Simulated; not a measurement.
**Sn$_{3}$Se: one atom moved along a line**

Theory: DFT PBE, scalar-relativistic, plane waves, PAW. Settings: plane waves to 420 eV, k-mesh 10×10×10 (Γ-centred), Gaussian smearing 0.15 eV. No spin polarisation. Energies are free energies at this smearing, counted from the undisturbed cell; pressure is positive in compression.

The undisturbed cell (relaxed at this level; it needn't be the usual structure):

```yaml
crystal:
  lattice:
    - [4.75273, 0.00000, 0.00000]
    - [0.00000, 4.75273, 0.00000]
    - [0.00000, 0.00000, 4.75273]
  atoms:
    - { symbol: Sn, position: [0.00000, 0.50000, 0.50000] }
    - { symbol: Sn, position: [0.50000, 0.00000, 0.50000] }
    - { symbol: Sn, position: [0.50000, 0.50000, 0.00000] }
    - { symbol: Se, position: [0.00000, 0.00000, 0.00000] }
```

Atom 1 (Sn) is moved by x along the Cartesian unit vector (0.000, 0.000, 1.000); the cell and all other atoms stay fixed. The cell is metallic on the mesh throughout.

| x (Å) | ΔE (meV/cell) | force along x on the moved atoms (eV/Å) |
| --- | --- | --- |
| -0.1000 | 2.4 | 0.05 |
| -0.0600 | ? | ? |
| 0.0000 | 0.0 | 0.00 |
| 0.0800 | 1.5 | -0.04 |

Q: Give the withheld values.

A: ΔE (meV/cell) at x (Å) = -0.0600: 0.9; force along x on the moved atoms (eV/Å) at x (Å) = -0.0600: 0.03.

Cost: 4 runs of about 3.4 core-minutes in all, on Intel Xeon Platinum 8259CL (Skylake/Cascade Lake) (shared hosts).